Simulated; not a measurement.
# YbAs (Fm-3m): a series of runs, part 2 of 2

**4. Band structure, revPBE, collinear spin, ferromagnetic start**

input.yaml reads:

```yaml
crystal:
  lattice:
    - [0.0, 2.849, 2.849]
    - [2.849, 0.0, 2.849]
    - [2.849, 2.849, 0.0]
  atoms:
    - { symbol: Yb, position: [0.0, 0.0, 0.0], spin: 1.0 }
    - { symbol: As, position: [0.5, 0.5, 0.5] }
hamiltonian:
  xc: revpbe
  pseudopotentials: { kind: paw }
magnetization:
  spin_polarized: true
kpoints:
  mp_grid: { grid: [8, 8, 8] }
  band_path:
    path:
      - [[0.0, 0.0, 0.0], [0.5, 0.0, 0.5], [0.5, 0.25, 0.75], [0.375, 0.375, 0.75], [0.0, 0.0, 0.0], [0.5, 0.5, 0.5], [0.625, 0.25, 0.625], [0.5, 0.25, 0.75], [0.5, 0.5, 0.5], [0.375, 0.375, 0.75]]
      - [[0.625, 0.25, 0.625], [0.5, 0.0, 0.5]]
    npoints: 14
scf:
  occupations: { method: fermi_dirac, width: 0.05 }
  n_extra_bands: 6
output:
  forces: true
  stress: true
  eigenvalues: true
  fatbands: false
```

Potentials or basis: built-in PAW.

The run is started by

```sh
$ dft run input.yaml --threads 2 --pin off --max-ram 5632MiB --backend cpu --events-out ev --progress --plain --runs-dir out
```

Output:

```text
Warning: where an SCF of this run starts from atoms to list the orders of its open shells, Yb (site 0, from 0) starts with 0.44 μB on its 4f shell and 0.44 μB on its 5d shell, in the place of the 1.00 μB that the deck gives it: its open shells can hold no more by Hund's first rule. To start from spheres of the given moment, type scf.initial_density.shell_occupations: []
Warning: RAYON_NUM_THREADS=2 ignored (pool sized by the plan → 2); use --threads N
scf.n_extra_bands = 6 over 20 filled bands (N_el = 39.0): the run solves 26 bands
Engine: dft, aarch64-unknown-linux-gnu
Pseudopotentials: kind: paw
Pseudopotential: Yb, paw, valence charge 24, recommended cutoff 420 eV (normal), Yb.paw
Pseudopotential: As, paw, valence charge 15, recommended cutoff 420 eV (normal), As.paw
Functional definition: revPBE
  parameter kappa = 1.245
  parameter beta = 0.06672455060314922
  exchange = pbe_x(kappa = kappa, mu = beta*pi^2/3)
  correlation = pbe_c(beta = beta)
Crystal: 2 atoms, lattice volume = 46.250 Å³
Basis set: ecut = 420 eV, 893 PW (Γ), exchange–correlation on 54×54×54 points (8 copies of the dense FFT grid, shifted against one another)
Bands: 26, of which v1, the nominal top of the filled ones, is band 20 counted from 1 (19 counted from 0)
Symmetry: 48 space group operations
Space group: Fm-3m (ITA 225), of the structure as read, at distance tolerance 3.6e-5 Å
Magnetic group: BNS 225.116 (UNI 1618), of the structure as read, at distance tolerance 3.6e-5 Å
k-points: 29 of 512
Non-local potential: Yb, projectors of the file, l = 0: 3, l = 1: 2, l = 2: 2, l = 3: 3
Non-local potential: As, projectors of the file, l = 0: 2, l = 1: 2, l = 2: 3, l = 3: 1
PAW form: soft (Blöchl's): semilocal exchange-correlation on the pseudo side does not see the compensation charge
PAW frozen core: Yb, regenerated for the run's functional, and the local potential with it (the file was generated under x = pbe(κ = 0.804, μ = 0.2195149727645171), c = pbe(β = 0.06672455060314922))
PAW frozen core: As, regenerated for the run's functional, and the local potential with it (the file was generated under x = pbe(κ = 0.804, μ = 0.2195149727645171), c = pbe(β = 0.06672455060314922))
PAW one-centre angular grid: Yb, 590 points (default); XC on 64 Gauss nodes
[... 28 lines left out ...]
NSCF: frozen V_eff on 142 k-points
SCF converged after 16 iterations
Magnetization: 0.0000 μB (19.5000 up, 19.5000 down)
Absolute magnetization: 0.0000 μB (∫|ρ↑−ρ↓|, with the PAW one-centre terms)
Spin contamination: 0.0000 ħ² per cell (⟨S²⟩ above its minimum at these occupations)
Per-site moments (μB) at R_I (Å): [(7.841654932920415e-6, 1.1752125), (-7.097591939234958e-8, 1.1752125)]
Free energy (F): -18666.141860 eV
Harris-Foulkes:  -18666.141860 eV  (|F-HF|=4.13e-8)
Internal energy: -18666.110856 eV  (E = F + TS)
E sigma→0 (E₀):  -18666.126358 eV
Entropy (-TS):   -0.031004 eV (-15.502 meV/atom)
Fermi energy:    12.422912 eV
--- Per-component energies (eV) ---
  E_band       = -131.394868
  E_kinetic    = 468.579516
  E_local      = -7306.019796  (includes V_loc(G=0)·N_el)
  E_nonlocal   = -142.994821
  E_hartree    = 3384.836784
  E_xc         = -248.529325
  E_vxc        = -290.086937  (∫ρ·V_xc dr)
  E_paw        = -9189.875355  (= ΣΔE_a)
  E_vpaw       = 369.470323  (= ΣTr[D̂ρ^β])
  E_aug_tail   = 0.000010  (compensation charges beyond the density's cutoff)
  E_ewald      = -5631.836041
  E_core_change = -0.271828  (= ΣΔE_core)
  E_smearing   = -0.031004  (= −TS)
  E_closure    = 0.000000  (closes the sum)
  Σ components = -18666.141860   (vs F -18666.141860, Δ=0.00e0)
--- Forces (eV/Å), atoms counted from 1 ---
  atom   1  Yb    -0.00000000     0.00000000     0.00000000
  atom   2  As     0.00000000    -0.00000000    -0.00000000
  max |Σ_I F_I| component: 3.29e-31 eV/Å
--- Stress (GPa, compression-positive) ---
        5.455893       0.000000      -0.000000
        0.000000       5.455893       0.000000
       -0.000000       0.000000       5.455893
  P = ⅓ Tr σ = 5.4559 GPa (54.559 kbar)
--- Band table (eV; the first three rows and the last of 58) ---
  k-point 0 ↑: bands = ["-38.6059", "-21.6597", "-21.6597", "-21.6451", "-21.6451", "-21.6451", "-10.7707", "-10.7707", "-10.7707", "1.6408", "11.7111", "11.7111", "11.7111", "12.0648", "12.1021", "12.1021", "12.1021", "13.9963", "13.9963", "13.9963", "15.3592", "15.3592", "15.3592", "16.3676", "16.3676", "16.8155"]
  k-point 1 ↑: bands = ["-38.6052", "-21.6599", "-21.6599", "-21.6451", "-21.6450", "-21.6450", "-10.8003", "-10.7723", "-10.7723", "1.8329", "11.4759", "11.6896", "11.6896", "12.0676", "12.0907", "12.0907", "12.1025", "12.8444", "13.3203", "13.3203", "15.6349", "15.7139", "15.7139", "17.2970", "17.2970", "18.0219"]
  k-point 2 ↑: bands = ["-38.6033", "-21.6603", "-21.6603", "-21.6450", "-21.6447", "-21.6447", "-10.8703", "-10.7762", "-10.7762", "2.3478", "10.2768", "11.5926", "11.5926", "12.0643", "12.0667", "12.0667", "12.1034", "12.1902", "12.4988", "12.4988", "15.8754", "16.4890", "16.4890", "19.1078", "19.1078", "19.8510"]
  k-point 28 ↓: bands = ["-38.5990", "-21.6601", "-21.6589", "-21.6445", "-21.6445", "-21.6434", "-10.8802", "-10.8802", "-10.8369", "3.1060", "10.5205", "10.5827", "10.5827", "12.0246", "12.0246", "12.0502", "12.0567", "12.0567", "12.1359", "12.1927", "16.8092", "16.8092", "17.3626", "19.4365", "19.4875", "22.7118"]
```

Wall time 7.8 s (2 threads of Arm Neoverse V1, shared host); peak memory 0.41 GiB.

Results:

```yaml
Free_energy: -18666.1419 eV
Pressure: 5.5 GPa
Band_gap_on_the_k_mesh: none (metal or under the smearing width)
Net_moment: 0.00 μB per cell
Absolute_moment: 0.00 μB per cell
```

Levels at the corners of the path, in eV from the Fermi level:
Spin up:
| point | band 18 | band 19 | band 20 | band 21 | band 22 | band 23 |
| --- | --- | --- | --- | --- | --- | --- |
| Γ | 1.57 | 1.57 | 1.57 | 2.94 | 2.94 | 2.94 |
| X | -0.29 | 0.40 | 0.40 | 0.72 | 4.39 | 5.25 |
| W | -0.37 | -0.29 | -0.23 | 4.39 | 4.39 | 4.94 |
| K | -0.34 | -0.29 | -0.06 | 2.61 | 5.84 | 6.25 |
| Γ | 1.57 | 1.57 | 1.57 | 2.94 | 2.94 | 2.94 |
| L | -0.37 | -0.32 | -0.30 | 4.77 | 5.88 | 5.94 |
| U | -0.34 | -0.29 | -0.06 | 2.61 | 5.84 | 6.25 |
| W | -0.37 | -0.29 | -0.23 | 4.39 | 4.39 | 4.94 |
| L | -0.37 | -0.32 | -0.30 | 4.77 | 5.88 | 5.94 |
| K | -0.34 | -0.29 | -0.06 | 2.61 | 5.84 | 6.25 |
| U | -0.34 | -0.29 | -0.06 | 2.61 | 5.84 | 6.25 |
| X | -0.29 | 0.40 | 0.40 | 0.72 | 4.39 | 5.25 |
Spin down:
| point | band 16 | band 17 | band 18 | band 19 | band 20 | band 21 | band 22 | band 23 | band 24 | band 25 |
| --- | --- | --- | --- | --- | --- | --- | --- | --- | --- | --- |
| Γ | -0.32 | -0.32 | 1.57 | 1.57 | 1.57 | 2.94 | 2.94 | 2.94 | 3.94 | 3.94 |
| X | -0.37 | -0.37 | -0.29 | 0.40 | 0.40 | 0.72 | 4.39 | 5.25 | 7.00 | 7.00 |
| W | -0.37 | -0.37 | -0.37 | -0.29 | -0.23 | 4.39 | 4.39 | 4.94 | 7.01 | 7.06 |
| K | -0.38 | -0.37 | -0.34 | -0.29 | -0.06 | 2.61 | 5.84 | 6.25 | 6.54 | 6.91 |
| Γ | -0.32 | -0.32 | 1.57 | 1.57 | 1.57 | 2.94 | 2.94 | 2.94 | 3.94 | 3.94 |
| L | -0.40 | -0.37 | -0.37 | -0.32 | -0.30 | 4.77 | 5.88 | 5.94 | 5.94 | 8.44 |
| U | -0.38 | -0.37 | -0.34 | -0.29 | -0.06 | 2.61 | 5.84 | 6.25 | 6.54 | 6.91 |
| W | -0.37 | -0.37 | -0.37 | -0.29 | -0.23 | 4.39 | 4.39 | 4.94 | 7.01 | 7.06 |
| L | -0.40 | -0.37 | -0.37 | -0.32 | -0.30 | 4.77 | 5.88 | 5.94 | 5.94 | 8.44 |
| K | -0.38 | -0.37 | -0.34 | -0.29 | -0.06 | 2.61 | 5.84 | 6.25 | 6.54 | 6.91 |
| U | -0.38 | -0.37 | -0.34 | -0.29 | -0.06 | 2.61 | 5.84 | 6.25 | 6.54 | 6.91 |
| X | -0.37 | -0.37 | -0.29 | 0.40 | 0.40 | 0.72 | 4.39 | 5.25 | 7.00 | 7.00 |

Caveat: spin-orbit coupling is left out, which moves the levels of the heavy elements; without U or exact exchange the f levels are misplaced, which can close gaps and shift moments and volumes; the PAW data sets come from PBE, with cores solved anew for the run's functional, which leaves a small shift of forces and pressure; the starting moments weren't kept.

**5. Summary**

```csv
level,spin,k mesh,gap on the mesh (eV),pressure (GPa),moment (μB)
PBEsol,"non-collinear, ferromagnetic start, SOC",6 × 6 × 6,none,-0.5,0.00
RPBE,"collinear, ferromagnetic start",8 × 8 × 8,none,6.1,0.00
revPBE,"collinear, ferromagnetic start",8 × 8 × 8,none,5.5,0.00
```

Alike in all rows: task band structure; potentials or basis built-in PAW; cell as given; cutoff (eV) 420; smearing fermi-dirac 0.05 eV.

The pressure there spans -0.5 GPa (PBEsol) to 6.1 GPa (RPBE); a positive pressure means that this level wants a larger cell, a negative one a smaller.

Caveats: without U or exact exchange the f levels are misplaced, which can close gaps and shift moments and volumes; the PAW data sets come from PBE, with cores solved anew for the run's functional, which leaves a small shift of forces and pressure; the starting moments weren't kept; spin-orbit coupling is left out, which moves the levels of the heavy elements (some runs); the thresholds are loose for stress (some runs).

Total energies depend on the potentials used, so only differences within one code and one set of settings carry meaning.
